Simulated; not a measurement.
Method: DFT, PBE, all-electron PAW with datasets made for the crystal, scalar-relativistic.

Fixed geometries (conventional cell, sites, source; prototypes and MP cells may be hypothetical) and settings:

MnSb: P6_3/mmc, a = 4.13 Å, b = 4.13 Å, c = 5.80 Å, α = 90.00°, β = 90.00°, γ = 120.00°; Mn 2a (0.000 0.000 0.000), Sb 2c (0.333 0.667 0.250); COD 1539189, reported; 9×9×6 k mesh, smearing 0.08 eV, cell moment 6.6 μB from parallel starts
LaMn2Si2: I4/mmm, a = 4.11 Å, b = 4.11 Å, c = 10.61 Å, α = 90.00°, β = 90.00°, γ = 90.00°; La 2a (0.000 0.000 0.000), Mn 4d (0.000 0.500 0.250), Si 4e (0.000 0.000 0.381); COD 1538704, reported; 8×8×10 k mesh, smearing 0.08 eV, cell moment 4.2 μB from parallel starts
MnAs: P6_3/mmc, a = 3.71 Å, b = 3.71 Å, c = 5.69 Å, α = 90.00°, β = 90.00°, γ = 120.00°; Mn 2a (0.000 0.000 0.000), As 2c (0.333 0.667 0.250); COD 9008898, reported, may be off; 11×11×7 k mesh, smearing 0.05 eV, cell moment 6.3 μB from parallel starts
YMn2Si2: I4/mmm, a = 3.92 Å, b = 3.92 Å, c = 10.46 Å, α = 90.00°, β = 90.00°, γ = 90.00°; Y 2a (0.000 0.000 0.000), Mn 4d (0.000 0.500 0.250), Si 4e (0.000 0.000 0.375); COD 1539059, reported, may be off; 8×8×10 k mesh, smearing 0.03 eV, cell moment 3.6 μB from parallel starts

All runs start from parallel moments, whatever the compound's real order.

No spin–orbit coupling, which matters for the heavy atoms here.

The table gives the Fermi-contact hyperfine field at Mn (positive along the moment of the spin-up electrons).

```tsv
compound	B(contact)	site moment
MnSb (P6_3/mmc)	-5.9 T	3.41 μB
LaMn2Si2 (I4/mmm)	-11.4 T	2.16 μB
MnAs (P6_3/mmc)	?	3.15 μB
YMn2Si2 (I4/mmm)	?	1.82 μB
```

Give the missing entry: row "MnAs (P6_3/mmc)", column "B(contact)".

-4.1 T.

Fill in "B(contact)" for the row "YMn2Si2 (I4/mmm)".

-9.1 T.

Cost: 4 timed runs behind this (inputs of 4 to 5 atoms) took 66 s to 4.3 min of wall time each, on 1 to 2 threads (processor not recorded). The program was a development build.
